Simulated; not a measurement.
An input and the part of its output that reports the observables at the nuclei.

The start is a refined structure from the COD.

```yaml
crystal:
  lattice:
    - [7.5003, 0.0, 0.0]
    - [0.0, 8.1774, 0.0]
    - [-3.7058903927, 0.0, 9.1100824034]
  atoms:
    - { symbol: Na, position: [0.2825, 0.0194, 0.2869] }
    - { symbol: Na, position: [0.7175, 0.5194, 0.2131] }
    - { symbol: Na, position: [0.7175, 0.9806, 0.7131] }
    - { symbol: Na, position: [0.2825, 0.4806, 0.7869] }
    - { symbol: In, position: [0.74432, 0.99535, 0.24997] }
    - { symbol: In, position: [0.25568, 0.49535, 0.25003] }
    - { symbol: In, position: [0.25568, 0.00465, 0.75003] }
    - { symbol: In, position: [0.74432, 0.50465, 0.74997] }
    - { symbol: P, position: [0.6731, 0.21652, 0.95389] }
    - { symbol: P, position: [0.3269, 0.71652, 0.54611] }
    - { symbol: P, position: [0.3269, 0.78348, 0.04611] }
    - { symbol: P, position: [0.6731, 0.28348, 0.45389] }
    - { symbol: P, position: [0.9264, 0.75206, 0.54005] }
    - { symbol: P, position: [0.0736, 0.25206, 0.95995] }
    - { symbol: P, position: [0.0736, 0.24794, 0.45995] }
    - { symbol: P, position: [0.9264, 0.74794, 0.04005] }
    - { symbol: O, position: [0.0281, 0.0896, 0.372] }
    - { symbol: O, position: [0.9719, 0.5896, 0.128] }
    - { symbol: O, position: [0.9719, 0.9104, 0.628] }
    - { symbol: O, position: [0.0281, 0.4104, 0.872] }
    - { symbol: O, position: [0.82, 0.7776, 0.3766] }
    - { symbol: O, position: [0.18, 0.2776, 0.1234] }
    - { symbol: O, position: [0.18, 0.2224, 0.6234] }
    - { symbol: O, position: [0.82, 0.7224, 0.8766] }
    - { symbol: O, position: [0.6257, 0.1095, 0.3954] }
    - { symbol: O, position: [0.3743, 0.6095, 0.1046] }
    - { symbol: O, position: [0.3743, 0.8905, 0.6046] }
    - { symbol: O, position: [0.6257, 0.3905, 0.8954] }
    - { symbol: O, position: [0.8266, 0.8709, 0.0992] }
    - { symbol: O, position: [0.1734, 0.3709, 0.4008] }
    - { symbol: O, position: [0.1734, 0.1291, 0.9008] }
    - { symbol: O, position: [0.8266, 0.6291, 0.5992] }
    - { symbol: O, position: [0.5401, 0.0902, 0.8552] }
    - { symbol: O, position: [0.4599, 0.5902, 0.6448] }
    - { symbol: O, position: [0.4599, 0.9098, 0.1448] }
    - { symbol: O, position: [0.5401, 0.4098, 0.3552] }
    - { symbol: O, position: [0.6964, 0.2106, 0.1133] }
    - { symbol: O, position: [0.3036, 0.7106, 0.3867] }
    - { symbol: O, position: [0.3036, 0.7894, 0.8867] }
    - { symbol: O, position: [0.6964, 0.2894, 0.6133] }
    - { symbol: O, position: [0.872, 0.166, 0.9383] }
    - { symbol: O, position: [0.128, 0.666, 0.5617] }
    - { symbol: O, position: [0.128, 0.834, 0.0617] }
    - { symbol: O, position: [0.872, 0.334, 0.4383] }
kpoints:
  mp_grid: { grid: [3, 3, 3] }
scf:
  occupations: { method: fermi_dirac, width: 0.02 }
hamiltonian:
  xc: pbe
  pseudopotentials: { kind: paw }
output:
  forces: true
  stress: true
  populations: true
  efg:
    quadrupole_moments_barn: { Na: 0.104, In: 0.772, O: -0.02558 }
    contact_densities: true
  write_density: true
  write_potential: true
  elf: true
  volumetric_format: npy
relax:
  f_tol: 0.02
  max_steps: 60
```

```sh
dft run input.yaml --threads 4 --pin off --max-ram 8192MiB --backend cpu --events-out ev --progress --plain --runs-dir out
```

The run relaxes the ions first, and the block belongs to the relaxed positions.

Of the output, the block on the nuclei alone is shown; the set-up, the SCF iterations, energies, forces and stress are cut. One atom of each set with nearly equal values is shown.

```
--- PAW observables at the nuclei: V_zz in 10²¹ V/m², potentials from the cell's mean, atoms counted from 1 ---
  atom   1  Na V_zz =    -0.853647   η = 0.4727   by run symmetry: allowed   C_q = -2.1467 MHz
            electrostatic potential = -979.203915 V   contact ρ = 5903.906076 e/Å³
  atom   5  In V_zz =    +1.081770   η = 0.8622   by run symmetry: allowed   C_q = +20.1933 MHz
            electrostatic potential = -7934.873460 V   contact ρ = 1132899.611117 e/Å³
  atom   9  P  V_zz =    +5.640034   η = 0.1317   by run symmetry: allowed
            electrostatic potential = -1489.155004 V   contact ρ = 16007.829070 e/Å³
  atom  13  P  V_zz =    +5.435071   η = 0.1492   by run symmetry: allowed
            electrostatic potential = -1489.276176 V   contact ρ = 16007.546426 e/Å³
  atom  17  O  V_zz =    +9.362208   η = 0.6707   by run symmetry: allowed   C_q = -5.7907 MHz
            electrostatic potential = -620.954342 V   contact ρ = 2156.560795 e/Å³
  atom  21  O  V_zz =    +9.243523   η = 0.5239   by run symmetry: allowed   C_q = -5.7173 MHz
            electrostatic potential = -621.073610 V   contact ρ = 2156.466625 e/Å³
  atom  25  O  V_zz =    +8.864381   η = 0.7028   by run symmetry: allowed   C_q = -5.4828 MHz
            electrostatic potential = -620.865869 V   contact ρ = 2156.662974 e/Å³
  atom  29  O  V_zz =   +10.968430   η = 0.0870   by run symmetry: allowed   C_q = -6.7842 MHz
            electrostatic potential = -621.277082 V   contact ρ = 2155.526468 e/Å³
  atom  33  O  V_zz =   +10.694976   η = 0.2330   by run symmetry: allowed   C_q = -6.6151 MHz
            electrostatic potential = -621.162350 V   contact ρ = 2155.698446 e/Å³
  atom  37  O  V_zz =    +9.296212   η = 0.4232   by run symmetry: allowed   C_q = -5.7499 MHz
            electrostatic potential = -620.933274 V   contact ρ = 2156.677308 e/Å³
  atom  41  O  V_zz =   +13.273723   η = 0.4067   by run symmetry: allowed   C_q = -8.2101 MHz
            electrostatic potential = -619.820825 V   contact ρ = 2155.133426 e/Å³
```

The relaxation (10 steps) took 7.2 min of wall time (28 min of CPU time) and 2.8 GiB at its peak, on 4 threads of Arm Neoverse N1 (aarch64; 56 cores open to the job, memory cap 8.0 GiB, no GPU), a shared host with a load of 0.9 a core.

Without spin–orbit coupling (the program notes it for In) the gradients can shift by some per cent, and by up to a factor of two, as the program warns.
